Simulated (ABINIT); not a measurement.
A run of ABINIT 10.8.3 (patched build) is set up as follows.

File run.abi:

```
# Pseudopotentials
pp_dirpath "./"
pseudos "Ta.GGA_PBE-JTH.xml, N.GGA_PBE-JTH.xml"

# Structure
structure "poscar:POSCAR"
natom 3

# Plane-wave basis
ecut 26.0
pawecutdg 48.0

# k points
kptopt 1
ngkpt 10 10 6
nshiftk 1
shiftk 0.0 0.0 0.0

# Exchange and correlation
ixc 11

# Bands and occupations
nband 20
occopt 3
tsmear 0.05 eV

# SCF cycle
nstep 100
tolvrs 1.0e-9

# Output
iomode 3
prtwf 0
prteig 0
prtebands 0
enunit 2
prtden 1
prtvha 1
prtvclmb 1
prtpot 1
```

The input POSCAR:

```
Ta2N
1.0
    3.1128615060      0.0000000000      0.0000000000
   -1.5564307530      2.6958171426      0.0000000000
    0.0000000000      0.0000000000      4.8698410000
Ta N
2 1
Direct
    0.3333333333      0.6666666667      0.2547110000  Ta
    0.6666666667      0.3333333333      0.7452890000  Ta
    0.0000000000      0.0000000000      0.0000000000  N
```

Potentials or basis: JTH PAW PBE v2.0.

The run is started by

```console
$ abinit run.abi > log 2>&1
```

(1) Estimate the band gap on the k mesh.

(2) Estimate the pressure.

Results:

(1) none (metal or under the smearing width).

(2) -1.4 GPa.

The PBE single point behind this (3 atoms in its input) took 2.5 min of wall time on one thread of Arm Neoverse V1. The host was shared, so the time is rough.
